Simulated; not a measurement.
Crystal: AlAs.

```
CELL_PARAMETERS angstrom
0.00000 2.64846 2.64846
2.64846 0.00000 2.64846
2.64846 2.64846 0.00000
ATOMIC_POSITIONS crystal
As 0.00000 0.00000 0.00000
Al 0.50000 0.50000 0.50000
```

Measurements of this composition are mostly on another form, of space group No. 216.

Program: an electronic-structure code. Alike in all runs: task band structure; potentials or basis built-in PAW; cell as given; cutoff (eV) 420; smearing fermi-dirac 0.05 eV.

Question: Order these runs on this cell by their pressure, lowest first.
A. level RPBE; spin off; k mesh 9 × 9 × 9
B. level PBEsol; spin SOC, no magnetisation; k mesh 7 × 7 × 7
C. level BLYP; spin off; k mesh 9 × 9 × 9

Answer: B (-2.3 GPa), A (1.7 GPa), C (4.4 GPa).

Caveats: the PAW data sets come from PBE, with cores solved anew for the run's functional, which leaves a small shift of forces and pressure.

Runs at the PBE level aren't shown here.

Timing: 3 timed runs behind this (inputs of 2 atoms) took 1.6 to 11 s of wall time each, on 2 threads of Arm Neoverse V2. The hosts were shared with other jobs. The program was a development build.
